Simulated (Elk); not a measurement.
Write the native input for Elk 11.2.3 (patched build) that does the following.

```
Task                                      : band structure
Functional                                : LDA
Potentials or basis                       : APW+lo
rgkmax                                    : 8
k mesh                                    : 7 × 7 × 7
Occupations                               : fermi-dirac, width 0.05 eV
Spin                                      : no spin polarisation
Band path                                 : G-X-S-R-A-Z-G-Y-X1-A1-T-Y
Local orbitals added to the species files : ["S d"]
tasks                                     : [0, 21]
Muffin-tin radii                          : Sn 2.52, S 2.13 bohr
gmaxvr                                    : 14
lmaxapw                                   : 10
lmaxo                                     : 10
nrmtscf                                   : 1.5
nempty                                    : 8
epspot                                    : 1e-06
epsengy                                   : 1e-05
maxscl                                    : 120
tforce                                    : yes
```

The system is SnS.

```
Sn S
1.0
     2.07400   -5.74000    0.00000
     2.07400    5.74000    0.00000
     0.00000    0.00000    4.17700
Sn S
2 2
Direct
  0.12000 0.88000 0.75000
  0.88000 0.12000 0.25000
  0.34900 0.65100 0.75000
  0.65100 0.34900 0.25000
```

Measurements of this composition are mostly on another form, of space group No. 62.

The input as run:

elk.in

```
tasks
  0
  21

xctype
  3

rgkmax
  8.0

gmaxvr
  14.0

lmaxapw
  10

lmaxo
  10

nrmtscf
  1.5

nempty
  8

epspot
  1e-06

epsengy
  1e-05

maxscl
  120

stype
  3

swidth
  0.001837466

tforce
  .true.

plot1d
  12 80
  0.0 0.0 0.0
  0.2826387658 0.2826387658 0.0
  0.0 0.5 0.0
  0.0 0.5 0.5
  0.2826387658 0.2826387658 0.5
  0.0 0.0 0.5
  0.0 0.0 0.0
  -0.5 0.5 0.0
  -0.2826387658 0.7173612342 0.0
  -0.2826387658 0.7173612342 0.5
  -0.5 0.5 0.5
  -0.5 0.5 0.0

sppath
  './'

avec
  3.91929198247 -10.84702795535 0.00000000000
  3.91929198247 10.84702795535 0.00000000000
  0.00000000000 0.00000000000 7.89338602256

atoms
  2
  'Sn.in'
  2
  0.1200000000 0.8800000000 0.7500000000   0.000 0.000 0.000
  0.8800000000 0.1200000000 0.2500000000   0.000 0.000 0.000
  'S.in'
  2
  0.3490000000 0.6510000000 0.7500000000   0.000 0.000 0.000
  0.6510000000 0.3490000000 0.2500000000   0.000 0.000 0.000

ngridk
  7 7 7
```

Sn.in

```
 'Sn'                                       : spsymb
 'tin'                                      : spname
  -50.0000                                  : spzn
   216395.0922                              : spmass
  0.282843E-06    2.5200    49.2770    600    : rminsp, rmt, rmaxsp, nrmt
  17                                        : nstsp
   1   0   1   2.00000  T                   : nsp, lsp, ksp, occsp, spcore
   2   0   1   2.00000  T
   2   1   1   2.00000  T
   2   1   2   4.00000  T
   3   0   1   2.00000  T
   3   1   1   2.00000  T
   3   1   2   4.00000  T
   3   2   2   4.00000  T
   3   2   3   6.00000  T
   4   0   1   2.00000  T
   4   1   1   2.00000  F
   4   1   2   4.00000  F
   4   2   2   4.00000  F
   4   2   3   6.00000  F
   5   0   1   2.00000  F
   5   1   1   1.00000  F
   5   1   2   1.00000  F
   1                                        : apword
    0.1500   0  F                           : apwe0, apwdm, apwve
   0                                        : nlx
   5                                        : nlorb
   0   2                                    : lorbl, lorbord
    0.1500   0  F                           : lorbe0, lorbdm, lorbve
    0.1500   1  F
   1   2                                    : lorbl, lorbord
    0.1500   0  F                           : lorbe0, lorbdm, lorbve
    0.1500   1  F
   2   2                                    : lorbl, lorbord
    0.1500   0  F                           : lorbe0, lorbdm, lorbve
    0.1500   1  F
   1   2                                    : lorbl, lorbord
    0.1500   0  F                           : lorbe0, lorbdm, lorbve
   -3.1993   0  T
   2   2                                    : lorbl, lorbord
    0.1500   0  F                           : lorbe0, lorbdm, lorbve
   -0.9327   0  T
```

S.in

```
 'S'                                        : spsymb
 'sulphur'                                  : spname
  -16.0000                                  : spzn
   58450.91931                              : spmass
  0.500000E-06    2.1300    35.5775    400    : rminsp, rmt, rmaxsp, nrmt
   7                                        : nstsp
   1   0   1   2.00000  T                   : nsp, lsp, ksp, occsp, spcore
   2   0   1   2.00000  T
   2   1   1   2.00000  T
   2   1   2   4.00000  T
   3   0   1   2.00000  F
   3   1   1   2.00000  F
   3   1   2   2.00000  F
   1                                        : apword
    0.1500   0  F                           : apwe0, apwdm, apwve
   0                                        : nlx
  4    : nlorb
   0   2                                    : lorbl, lorbord
    0.1500   0  F                           : lorbe0, lorbdm, lorbve
    0.1500   1  F
   1   2                                    : lorbl, lorbord
    0.1500   0  F                           : lorbe0, lorbdm, lorbve
    0.1500   1  F
   0   2                                    : lorbl, lorbord
    0.1500   0  F                           : lorbe0, lorbdm, lorbve
   -0.6346   0  T
   2   2
    0.3000   0  F
    0.3000   1  F
```

Potentials or basis: APW+lo.

Command:

```bash
$ OMP_NUM_THREADS=8 elk
```

It gave:

| Quantity | Value |
| --- | --- |
| Largest force | 0.547 eV/Å |
| Band gap on the k mesh | 0.79 eV, indirect (least direct gap 0.93 eV) |
| Band gap along the path | 0.53 eV, indirect (least direct gap 0.55 eV) |

Caveat: spin-orbit coupling is left out, which moves the levels of the heavy elements; the mesh misses the band edges, which the band path finds closer together; the cell was measured hot, at 905 K; some core charge leaks from the spheres.

Wall time 28 s on 8 threads of Intel(R) Xeon(R) 6975P-C (Granite Rapids), on a shared host, peak memory 0.8 GiB.
